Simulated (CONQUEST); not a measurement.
A run of CONQUEST 1.3:

Contents of Conquest_input:

```
IO.Title LiRh
IO.Coordinates coords.dat
IO.FractionalAtomicCoords T
IO.Iprint 2
IO.Iprint_init 1
General.NumberOfSpecies 2
General.PseudopotentialType hamann
AtomMove.TypeOfRun static
AtomMove.FullStress T
Grid.GridCutoff 120
DM.SolutionMethod diagon
Diag.MPMesh T
Diag.GammaCentred T
Diag.MPMeshX 7
Diag.MPMeshY 5
Diag.MPMeshZ 4
Diag.kT 0.00183747
minE.SCTolerance 1e-6
SC.MaxIters 100
IO.AtomChargeOutput T
%block ChemicalSpeciesLabel
1 102.910 Rh
2 6.940 Li
%endblock
```

coords.dat

```
    5.0121214696     0.0000000000     0.0000000000
    0.0000000000     8.1760973845     0.0000000000
    0.0000000000     0.0000000000     8.6812490397
4
  0.0000000000   0.0000000000   0.3333333330 1 T T T
  0.5000000000   0.0000000000   0.8333333330 1 T T T
  0.0000000000   0.5000000000   0.0000000000 2 T T T
  0.5000000000   0.5000000000   0.5000000000 2 T T T
```

Potentials or basis: PseudoDojo NC PBE, SZP, grid cutoff 120 Ha.

Command:

```console
$ Conquest
```

Hardware: 1 thread of Intel(R) Xeon(R) 6975P-C (Granite Rapids), on a shared host.

**Question.** How long does it take, and how much memory?

**Answer.** Wall time 45 s on 1 thread of Intel(R) Xeon(R) 6975P-C (Granite Rapids), with other jobs on the host, peak memory 0.8 GiB. Counts: scf iterations 8, k points 71, basis 36.
